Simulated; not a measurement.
## Deforming NbC

```
CELL_PARAMETERS angstrom
0.00000 2.20000 2.20000
2.20000 0.00000 2.20000
2.20000 2.20000 0.00000
ATOMIC_POSITIONS crystal
Nb 0.00000 0.00000 0.00000
C 0.50000 0.50000 0.50000
```

Atoms are numbered in the order listed.

The cell comes from COD entry 1011323, which wasn't checked; take it as a given geometry. It is an old determination, and later ones may differ.

Spin polarisation is left out, and whether a magnetic state lies lower isn't shown here.

The calculation used DFT, PBE, all-electron PAW with datasets made for the crystal, scalar-relativistic.

Sampling and basis: a Γ-centred 14×14×14 k mesh, Fermi–Dirac smearing of 0.05 eV, cutoff 340 eV (chosen by the program for this cell), no spin polarisation.

The unchanged cell is at 19.44 GPa, so energy changes include a term −P ΔV where the volume moves.

In a metal, stresses and small energies carry noise from the k mesh.

x, y and z are the Cartesian axes of the cell as listed; fractional coordinates follow a strain, and an engineering shear is twice the off-diagonal strain component.

(1) With this change (x and y strained by -1.5 %, z held), what becomes of the energy and stress?

(2) With this change (xy engineering shear strain of -1 %), what becomes of the energy and stress?

With atom 1 (Nb) moved by (0.0000, 0.0000, 0.1200) Å: energy change +47 meV/atom; stress change (xx, yy, zz, yz, xz, xy) -0.29, -0.29, 6.98, 0.00, 0.00, 0.00 GPa, compression positive; change of the force on Nb1 (0.000, 0.000, -1.581) eV/Å.

(3) What force constant does this one finite step give for Nb1 along its displacement (all its periodic images move with it)?

Answers

(1) Energy change +54 meV/atom; stress change (xx, yy, zz, yz, xz, xy) 16.17, 16.17, 4.70, 0.00, 0.00, 0.00 GPa, compression positive.

(2) Energy change under 1 meV/atom; stress change (xx, yy, zz, yz, xz, xy) 0.04, 0.04, -0.04, 0.00, 0.00, 1.79 GPa, compression positive.

(3) k = −ΔF·u/|u|² = 13.18 eV/Å², so the force pulls the atom back.

Timing: 4 timed runs behind this (inputs of 2 atoms) took 13 to 28 s of wall time each, on one thread (processor not recorded). The program was a development build.
